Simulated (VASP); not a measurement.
Runs of VASP 6.6.1 on ScF3. The structure is cubic, space group Pm-3m (No. 221). Conventional cell: a = 4.012 Å, b = 4.012 Å, c = 4.012 Å, α = 90.00°, β = 90.00°, γ = 90.00°. Sc (site symmetry m-3m) is surrounded by 6 F at 2.01 Å. F (site symmetry 4/mmm) is surrounded by 2 Sc at 2.01 Å. 

| task | potentials or basis | cell | cutoff (eV) | smearing | gap on the mesh (eV) | pressure (GPa) | relaxed volume (Å³/atom) |
| --- | --- | --- | --- | --- | --- | --- | --- |
| single point | VASP PAW PBE potentials, release 64 (Sc_sv, F) | as given | 520 | gaussian 0.029 eV | 6.35 | 4.2 | - |
| band structure | VASP PAW PBE potentials, release 54 (Sc_sv, F) | as given | 500 | fermi-dirac 0.05 eV | 6.35 | 4.0 | - |
| band structure | VASP PAW PBE potentials, release 64 (Sc_sv, F_h) | as given | 900 | fermi-dirac 0.05 eV | 6.36 | - | - |
| relaxation of cell and atoms | VASP PAW PBE potentials, release 54 (Sc_sv, F) | relaxed | 580 | fermi-dirac 0.05 eV | 6.12 | 0.0 | 16.86 |
| band structure | VASP PAW PBE potentials, release 54 (Sc_sv, F) | as given | 520 | fermi-dirac 0.05 eV | 6.35 | 4.2 | - |
| relaxation of cell and atoms | VASP PAW PBE potentials, release 64 (Sc_sv, F_h) | relaxed | 980 | fermi-dirac 0.05 eV | (a) | 0.0 | 16.86 |
| single point | VASP PAW PBE potentials, release 64 (Sc_sv, F) | as given | 520 | gaussian 0.026 eV | 6.35 | 4.2 | - |
| relaxation of cell and atoms | VASP PAW PBE potentials, release 64 (Sc_sv, F_s) | relaxed | 480 | fermi-dirac 0.05 eV | 6.12 | 0.0 | 16.83 |

Alike in all rows: level PBE; no spin polarisation; k mesh 7 × 7 × 7.

Estimate the missing entries.

(a) 6.13.

Caveats: an odd mesh through Γ misses points on the zone boundary, where band edges often lie (some runs); the cutoff is under 1.25 times the usual one of these potentials, so pressure, stress and relaxed cells hold a basis-set (Pulay) error (some runs).

Wall-clock times with 4 atoms in the input: PBE single point (2 runs), 14 to 18 s each; PBE cell relaxation (3 runs), 26 to 92 s each; PBE band structure (3 runs), 45 s to 4.1 min each. They ran on one MPI rank of AMD EPYC 9R45 (Zen 5) or Intel Xeon 6975P-C (Granite Rapids). Launch command: `mpirun -np 1 vasp_std > vasp.out`. This isn't a like-for-like benchmark. The hosts were shared with other jobs, which can slow a run.
